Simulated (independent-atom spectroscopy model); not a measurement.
# Microprobe k-ratios of La₂MoO₆

Material: La₂MoO₆, density 5.836 g/cm³ (from a cell in the Crystallography Open Database). Simulated microprobe data: single-scattering Monte Carlo (8000 tracks, Dirac elastic cross sections, Joy-Luo stopping), k-ratios against notional pure-element standards, absorption on the way out, no fluorescence or Coster-Kronig feeding. H to Be give no line. Absorption of lines under 1 keV comes from tables that are poor there, so their k-ratios are uncertain by tens of per cent; lines near an edge of the matrix are ill-defined too.

Beam 10 keV at normal incidence, take-off angle 52.5°.

```tsv
line	mass share (%)	k-ratio	k / mass fraction	escaping fraction	mean depth (nm)
La Lα	59.1	0.505	0.85	0.97	110
Mo Lα	20.4	0.185	0.91	0.88	140
O Kα	20.4	0.166	0.81	0.51	170
```

Run: 0.56 s of CPU time on 1 thread of Intel(R) Xeon(R) Processor @ 2.60GHz (shared host), peak memory 0.87 GiB. The time includes the standards where they had not yet been cached.
